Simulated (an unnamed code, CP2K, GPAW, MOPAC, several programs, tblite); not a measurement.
# What each method gives for CdBr2 (R-3m)

CdBr2 (started from an entry of an open crystallographic database), relaxed with r2SCAN+rVV10 in the unnamed code, was computed with several methods. It is trigonal, R-3m (No. 166); a = 3.981 Å, c = 18.848 Å in the conventional setting, 28.75 Å³ an atom. Around Cd lie 6 Br at 2.78 Å; around Br lie 3 Cd at 2.78 Å. No spin polarisation and no zero-point or thermal motion.

```xyz
3
Lattice="1.9905 1.1492 6.2828 -1.9905 1.1492 6.2828 0.0000 -2.2985 6.2828" Properties=species:S:1:pos:R:3 pbc="T T T"
Cd    0.0000    0.0000    0.0000
Br    0.0000    0.0000    4.7168
Br    0.0000    0.0000   14.1316
```

Gaps and times are for a single point on this cell; volume and bulk modulus come from each method's own relaxation or energy curve at fixed shape, which is too stiff where a cell has free coordinates or axes. Times are rough, from shared hosts (Arm Neoverse V2), and each method has its own mesh and cell size. A double dagger marks a value from a curve with shape and coordinates held. PM6 (MOPAC), PM7 (MOPAC), GFN1-xTB (tblite), GFN2-xTB (tblite) treat a cluster of cells at its zone centre, which samples few k points: where these miss a band edge, the gap comes out too large for that reason alone. Gaps from k meshes are read at a limited set of points (mesh, symmetry points, PBE's band edges), so each method's own least gap may be somewhat smaller. xTB and the PM methods were fitted mostly to molecules, and can miss a solid's gap by electronvolts. Minimal bases can be far off for gaps. Curves at held shape can't give the bulk modulus of a layered or molecular crystal, so none is listed. GLLB-SC's gap includes the derivative discontinuity. d marks a direct gap, i an indirect one (no mark: not told apart), a dash a value that wasn't computed or didn't pass its checks.

```
                              method              kind  gap (eV)  own volume (Å³/atom)  bulk modulus (GPa)  atoms computed  processor time
light PBE (260 eV and a coarse mesh)  light plane-wave    2.84 i                     –                   –               3           1.1 s
                   GFN1-xTB (tblite)     tight binding      3.47                28.74‡                   –              81
                   GFN2-xTB (tblite)     tight binding      4.99                31.20‡                   –              81
                                 PBE         semilocal    2.81 i                     –                   –               3           6.3 s
                         PM6 (MOPAC)    semi-empirical      2.91                     –                   –              81
                      PBE/SZV (CP2K)       small basis    2.88 i                     –                   –               3
              PBE/single zeta (GPAW)       small basis    2.82 i                     –                   –               3
                         PM7 (MOPAC)    semi-empirical      7.74                29.38‡                   –              81
                              r2SCAN         semilocal    3.44 i                     –                   –               3            16 s
                     PBE/DZVP (CP2K)       small basis    2.82 i                30.86‡                   –               3
                      GLLB-SC (GPAW)   model potential      4.77                     –                   –               3
```

Against r2SCAN (3.44 eV) and with closed or daggered gaps left aside, the nearest gap at the points sampled is that of GFN1-xTB (tblite) (+0.03 eV) and the farthest that of PM7 (MOPAC) (+4.30 eV). r2SCAN is only a yardstick of convenience: semilocal gaps usually lie below measured ones, which GLLB-SC and hybrids aim to mend.

The runs are scalar-relativistic, without spin-orbit coupling.
